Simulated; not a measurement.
Set up this calculation, as the native input.

```yaml
Task: single point
Functional: PBE
Potentials_or_basis: built-in PAW
Cutoff: "420 eV (not typed: the program's choice for these potentials)"
k_mesh: 9 × 9 × 9
Occupations: fermi-dirac, width 0.05 eV
Spin: no spin polarisation
```

CaCu2Si2:

```xyz
5
Lattice="-2.0200 2.0200 5.0000 2.0200 -2.0200 5.0000 2.0200 2.0200 -5.0000" Properties=species:S:1:pos:R:3 pbc="T T T"
Cu    2.0200    0.0000    2.5000
Cu    0.0000    2.0200    2.5000
Ca    0.0000    0.0000    0.0000
Si    0.0000    0.0000    6.1600
Si    0.0000    0.0000    3.8400
```

These files were run (other wordings do the same):

input.yaml

```yaml
crystal:
  lattice:
    - [-2.02, 2.02, 5.0]
    - [2.02, -2.02, 5.0]
    - [2.02, 2.02, -5.0]
  atoms:
    - { symbol: Cu, position: [0.25, 0.75, 0.5] }
    - { symbol: Cu, position: [0.75, 0.25, 0.5] }
    - { symbol: Ca, position: [0.0, 0.0, 0.0] }
    - { symbol: Si, position: [0.616, 0.616, 0.0] }
    - { symbol: Si, position: [0.384, 0.384, 0.0] }
hamiltonian:
  xc: pbe
  pseudopotentials: { kind: paw }
kpoints:
  mp_grid: { grid: [9, 9, 9] }
scf:
  occupations: { method: fermi_dirac, width: 0.05 }
output:
  forces: true
  stress: true
  eigenvalues: true
```

Potentials or basis: built-in PAW.

Run with:

```sh
$ dft run input.yaml --threads 2 --pin off --max-ram 5120MiB --backend cpu --events-out ev --progress --plain --runs-dir out
```

Results of the run:

```yaml
Pressure: 0.2 GPa
Largest_force: 0.539 eV/Å
Band_gap_on_the_k_mesh: none (metal or under the smearing width)
```

It took 5 s on 2 threads of Arm Neoverse V2, with other jobs on the host, peak memory 0.46 GiB.
